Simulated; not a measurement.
Li3Sb under changes of volume

One of the cells (17.522 Å³/atom); the others are scaled copies at fixed shape and fractional positions:

```
Sb Li
1.0
     0.00000    3.27246    3.27246
     3.27246    0.00000    3.27246
     3.27246    3.27246    0.00000
Sb Li
1 3
Direct
  0.00000 0.00000 0.00000
  0.25000 0.25000 0.25000
  0.75000 0.75000 0.75000
  0.50000 0.50000 0.50000
```

The cell comes from a database or a generator and needn't be the stable form of this composition.

```yaml
Program: an electronic-structure code
Functional: PBE
Potentials_or_basis: built-in PAW
Cutoff: "420 eV (not typed: the program's choice for these potentials)"
k_mesh: 7 × 7 × 7
Occupations: fermi-dirac, width 0.05 eV
Spin: no spin polarisation
```

| volume (Å³/atom) | energy over the lowest point (meV/atom) | pressure (GPa) | gap on the mesh (eV) |
| --- | --- | --- | --- |
| 16.471 | 7.61 | 2.4 | 0.84 |
| 16.822 | 3.39 | 1.5 | 0.83 |
| 17.172 | ? | ? | ? |
| 17.522 | 0.00 | 0.1 | 0.81 |
| 17.873 | 0.53 | -0.5 | 0.80 |
| 18.223 | 2.36 | -1.1 | 0.79 |
| 18.574 | 5.37 | -1.6 | 0.78 |

**Question.** What does the run at 17.172 Å³/atom give?

**Answer.** Energy over the lowest point 0.91 meV/atom; pressure 0.8 GPa; gap on the mesh 0.82 eV.

Worked out: A Birch-Murnaghan fit of order 3 (a polynomial in V^(-2/3)) to the other rows has its minimum at 17.56 Å³/atom with B0 = V·E''(V) = 32 GPa and B' = 3.8. It gives 0.91 meV/atom at 17.172 Å³/atom, against the run's 0.91, and -dE/dV = 0.8 GPa, against 0.8. A straight line through the other rows of the gap, of slope -0.499 eV per unit of ln V, gives 0.82 eV, against the run's 0.82.

Energies are extrapolated to zero smearing.

Caveats: odd divisions of the mesh miss points on the zone boundary, where band edges often lie, so the gap on the mesh can be too wide; spin-orbit coupling is left out, which moves the levels of the heavy elements.

A mesh can miss the band edges.

Time and hardware: 7 timed runs behind this (PBE single point; inputs of 4 atoms) took 0.76 to 1 s of wall time each (median 0.79 s), on 2 threads of Arm Neoverse V2. Launch command: `dft run input.yaml --threads 2 --pin off --max-ram 5120MiB --backend cpu --events-out ev --progress --plain --runs-dir out`. The hosts were shared, and the program was a development build.
